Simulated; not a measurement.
PbI2 under changes of volume

One of the cells (41.788 Å³/atom); the others are scaled copies at fixed shape and fractional positions:

```
Pb I
1.0
     4.55500    0.00000    0.00000
    -2.27750    3.94475    0.00000
     0.00000    0.00000    6.97700
Pb I
1 2
Direct
  0.00000 0.00000 0.00000
  0.66667 0.33333 0.73500
  0.33333 0.66667 0.26500
```

* Program: an electronic-structure code
* Functional: r2SCAN
* Potentials or basis: built-in PAW
* Cutoff: 500 eV (not typed: the program's choice for these potentials)
* k mesh: 7 × 7 × 4
* Occupations: fermi-dirac, width 0.05 eV
* Spin: no spin polarisation

| volume (Å³/atom) | energy over the lowest point (meV/atom) | pressure (GPa) | gap on the mesh (eV) | largest force (eV/Å) |
| --- | --- | --- | --- | --- |
| 39.281 | 44.44 | 3.6 | 2.54 | 0.471 |
| 40.117 | 28.06 | 2.7 | 2.57 | 0.346 |
| 40.953 | 15.83 | 2.0 | 2.59 | 0.229 |
| 41.788 | 7.33 | 1.3 | 2.61 | 0.122 |
| 42.624 | 2.16 | 0.7 | 2.63 | 0.022 |
| 43.460 | 0.00 | 0.1 | 2.64 | 0.071 |
| 44.296 | ? | ? | ? | ? |

**Question.** What does the run at 44.296 Å³/atom give?

**Answer.** Energy over the lowest point 0.53 meV/atom; pressure -0.3 GPa; gap on the mesh 2.65 eV; largest force 0.157 eV/Å.

Worked out: A Birch-Murnaghan fit of order 3 (a polynomial in V^(-2/3)) to the other rows has its minimum at 43.70 Å³/atom, just outside them, with B0 = V·E''(V) = 26 GPa and B' = 4.5 at fixed shape and positions, which overstates the stiffness. It gives 0.54 meV/atom at 44.296 Å³/atom, against the run's 0.53, and -dE/dV = -0.3 GPa, against -0.3. A straight line through the other rows of the gap, of slope 0.991 eV per unit of ln V (its deformation potential), extrapolates to 2.66 eV, against the run's 2.65.

Energies are extrapolated to zero smearing.

Caveats: odd divisions of the mesh miss points on the zone boundary, where band edges often lie, so the gap on the mesh can be too wide; spin-orbit coupling is left out, which as a rule narrows the gap of such compounds by several tenths of an eV; the PAW data sets come from PBE, with cores solved anew for the run's functional, which leaves a small shift of forces and pressure.

A mesh can miss the band edges.

Cost: 7 timed runs behind this (r2SCAN single point; inputs of 3 atoms) needed 6.9 to 9.7 s of wall time each (median 7.6 s), on 2 threads of AMD EPYC 7R43 (Zen 3). Launch command: `dft run input.yaml --threads 2 --pin off --max-ram 5632MiB --backend cpu --events-out ev --progress --plain --runs-dir out`. The hosts were shared with other jobs. The program was a development build.
